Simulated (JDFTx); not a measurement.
# ZrC in JDFTx: the effect of Hubbard term

Crystal: ZrC.

```
Zr C
1.0
     0.00000    2.36500    2.36500
     2.36500    0.00000    2.36500
     2.36500    2.36500    0.00000
Zr C
1 1
Direct
  0.50000 0.50000 0.50000
  0.00000 0.00000 0.00000
```

Alike in all runs:

| Item | Value |
| --- | --- |
| Program | JDFTx 1.7.0 (patched build) |
| Task | density of states |
| Functional | PBE |
| Potentials or basis | PseudoDojo-SR-PBE-0.5-standard with smoothed tails |
| Cutoff | 1116 eV |
| Density cutoff | 8925 eV |
| k mesh | 10 × 10 × 10 |
| Occupations | fermi-dirac, width 0.05 eV |
| Spin | no spin polarisation |
| Local potential set to -Z/r beyond | 6 bohr |
| Bands | 14 |
| Density cutoff over wavefunction cutoff | 8 |
| Max SCF steps | 100 |
| SCF threshold on the energy | 1e-08 Ha |
| Solver of the electrons | scf |
| Further solve for the empty bands | yes |

| Hubbard term | pressure (GPa) |
| --- | --- |
| none | -2.8 |
| Zr d U = 1 eV | -3.0 |
| Zr d U = 2 eV | -3.0 |
| Zr d U = 3 eV | -3.0 |
| Zr d U = 4 eV | -2.7 |
| Zr d U = 6 eV | -1.4 |
| Zr d U = 8 eV | ? |

Q: What does the run with Hubbard term Zr d U = 8 eV give?

A: Pressure 2.2 GPa.

Worked out: A parabola through the other rows of the pressure, of slope 1.19 GPa per eV there, extrapolates to 0.6 GPa, against the run's 2.2.

Caveats: U without spin polarisation on a metal has little footing (some runs); the U is typed as a test and isn't derived for this compound (some runs).

Timing: 7 timed runs behind this (inputs of 2 atoms) needed 33 to 43 s of wall time each (median 36 s), on one thread of Intel Xeon 6975P-C (Granite Rapids). Launch command: `jdftx -c 1 -i ZrC.in -o ZrC.out`. The hosts were shared, so the times are rough.
